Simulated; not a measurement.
Input and command of a plane-wave DFT calculation:

```yaml
crystal:
  lattice:
    - [2.9050998266, 0.0, 0.0]
    - [-1.4525499133, 2.5158902503, 0.0]
    - [0.0, 0.0, 12.8125]
  atoms:
    - { symbol: B, position: [0.3333333333, 0.6666666667, 0.9722] }
    - { symbol: B, position: [0.6666666667, 0.3333333333, 0.4722] }
    - { symbol: B, position: [0.3333333333, 0.6666666667, 0.5278] }
    - { symbol: B, position: [0.6666666667, 0.3333333333, 0.0278] }
    - { symbol: B, position: [0.3333333333, 0.6666666667, 0.75] }
    - { symbol: B, position: [0.6666666667, 0.3333333333, 0.25] }
    - { symbol: Ru, position: [0.3333333333, 0.6666666667, 0.13985] }
    - { symbol: Ru, position: [0.6666666667, 0.3333333333, 0.63985] }
    - { symbol: Ru, position: [0.3333333333, 0.6666666667, 0.36015] }
    - { symbol: Ru, position: [0.6666666667, 0.3333333333, 0.86015] }
basis:
  ecutwfc: 420
kpoints:
  mp_grid: { grid: [6, 6, 2] }
hamiltonian:
  xc: pbe
scf:
  occupations: { method: gaussian, width: 0.1 }
  lower_state_search: "off"
output:
  forces: true
  stress: true
  eigenvalues: true
```

```bash
dft run input.yaml --threads 1 --pin off --max-ram 2560MiB --backend cpu --events-out ev --progress --plain --runs-dir out
```

Processor: Arm Neoverse V2, 1 thread, on a host shared with other jobs.

Q: How long does it run, and how much memory does it take?

A: About 3.3 s on 1 thread of Arm Neoverse V2 (shared host), peak memory 0.35 GiB. It solves 51 bands at 14 k points (the mesh reduced by the symmetry that the task leaves, which can be less than the crystal's) with about 1819 plane waves, in 6 SCF iterations.
